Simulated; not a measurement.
# Which way does MgCl2 + CaF2 ⇌ MgF2 + CaCl2 run?

Plane-wave DFT with scalar-relativistic PAW potentials, cutoff 500 eV, Γ-centred meshes chosen by cell and gap, Gaussian smearing with energies taken to zero width. Every cell was relaxed (cell and atoms) in a run of its own, within the symmetry of its start. Functional: r2SCAN.

Total energies hold large constants for each element; a whole number of eV per atom of each element is taken off below, which cancels in a balanced reaction.

| compound | lowest structure computed | structures tried | V (Å³/atom) | gap on mesh (eV) | E (eV per formula unit, common shift removed) |
| --- | --- | --- | --- | --- | --- |
| MgCl2 | P-3m1 | 4 | 23.29 | 6.46 | -5.9339 |
| CaF2 | Fm-3m | 6 | 13.41 | 8.03 | -12.1197 |
| MgF2 | P4_2/mnm | 3 | 10.85 | 8.07 | -11.6235 |
| CaCl2 | Pnnm | 4 | 28.08 | 6.02 | -6.9276 |

Work out the reaction energy at 0 K.

ΔE = E(MgF2) + E(CaCl2) − E(MgCl2) − E(CaF2) = -0.497 eV, or -48 kJ per mole of reaction (-83 meV/atom). The right side is lower: Mg takes F and Ca takes Cl. Pauling's electronegativities (Ca 1.0, Mg 1.31; Cl 3.16, F 3.98) would pair Ca with F, the most ionic bond; the result goes the other way, so matching of sizes, lattice energies or covalent bonding outweigh it. The smaller cation ends with the smaller anion, the pairing that gives the greater sum of ionic lattice energies, which go as 1/(r₊ + r₋). All four are computed as solids; where they are solids at ordinary conditions entropy changes little. A lower structure that wasn't tried would shift the value, and mixed crystals may lie lower than either side. This functional puts MgCl2 lowest in P-3m1, which isn't its usual phase at room temperature.

The gap is read on a mesh, which can miss the band edges, so it can be too wide. Each cell of MgCl2 holds layers, and r2SCAN describes their binding at middle range but leaves out its long-range dispersion part.

Cost: 4 timed runs behind this (r2SCAN cell relaxation; inputs of 3 to 6 atoms) took 5.6 s to 2.6 min of wall time each, on 1 to 8 threads of Arm Neoverse V1 or Intel Xeon at 2.7 GHz (where recorded). Launch command of the longest: `dft run input.yaml --threads 1 --pin off --max-ram 2560MiB --backend cpu --events-out ev --progress --plain --runs-dir out`. Some hosts were shared, so the times are rough. The program was a development build.
